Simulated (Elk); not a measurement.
**Where the states of Sr lie**

```
CELL_PARAMETERS angstrom
-3.70636 3.70636 2.02088
3.70636 -3.70636 2.02088
3.70636 3.70636 -2.02088
ATOMIC_POSITIONS crystal
Sr 0.75000 0.25000 0.50000
Sr 0.00000 0.00000 0.00000
```

Conventional cell: a = 7.413 Å, b = 7.413 Å, c = 4.042 Å, α = 90.00°, β = 90.00°, γ = 90.00°. Around Sr (atom 1) lie 6 Sr at 3.84 to 4.04 Å.

The cell is the one relaxed in the Materials Project (mp-10617), not relaxed further here; entries there can be hypothetical.

Computed with DFT, PBE, all-electron APW+lo, Dirac cores, scalar-relativistic bands (Elk 11.2.3 with local patches).

Numerical set-up: a Γ-centred 9×9×9 k mesh, Fermi–Dirac smearing of 0.0272 eV, R·Kmax = 8 on the mean sphere radius, lmax = 10, no spin polarisation; local orbitals for empty d or f shells were added to the species files; no run of a second program bears this one out, and levels, gaps and moments can depend on Elk's basis and start.

States per eV and cell, averaged over 0.6 eV, from -3.8 to 6.4 eV, with energies (bin centres) from the Fermi level; empty bins are left out. The partial columns, the largest 4 alone, are parts inside the muffin-tin spheres by angular momentum, or the part between the spheres (interstitial), summed over atoms of an element.

```
E (eV)  total  interstitial  Sr d  Sr p  Sr s
  -3.6   0.03          0.03  0.00  0.00  0.00
  -3.0   0.31          0.28  0.00  0.00  0.03
  -2.4   0.61          0.53  0.00  0.01  0.06
  -1.9   0.89          0.78  0.02  0.02  0.08
  -1.3   1.38          1.17  0.07  0.04  0.10
  -0.7   1.78          1.47  0.16  0.05  0.09
  -0.1   2.70          2.17  0.41  0.09  0.03
   0.5   3.18          2.41  0.63  0.09  0.05
   1.0   3.50          2.36  1.01  0.07  0.06
   1.6   4.59          2.87  1.58  0.10  0.04
   2.2   3.72          2.35  1.21  0.11  0.03
   2.8   4.21          2.52  1.53  0.11  0.05
   3.3   4.11          2.16  1.85  0.06  0.03
   3.9   4.20          2.03  2.08  0.06  0.02
   4.5   3.53          1.50  1.97  0.05  0.01
   5.1   2.58          1.04  1.46  0.05  0.03
   5.7   3.09          1.35  1.56  0.07  0.10
   6.2   2.12          0.97  1.00  0.05  0.09
```

Question: Which of the resolved shells contributes most within 0.3 eV of the Fermi level?

Answer: Sr d, with 16 % of all states there; Sr p follows with 3 %.

The Elk run behind this (2 atoms in its input) needed 3.2 min of wall time on one thread of Arm Neoverse V2. Launch command: `OMP_NUM_THREADS=1 elk`. The host was shared, so the time is rough.
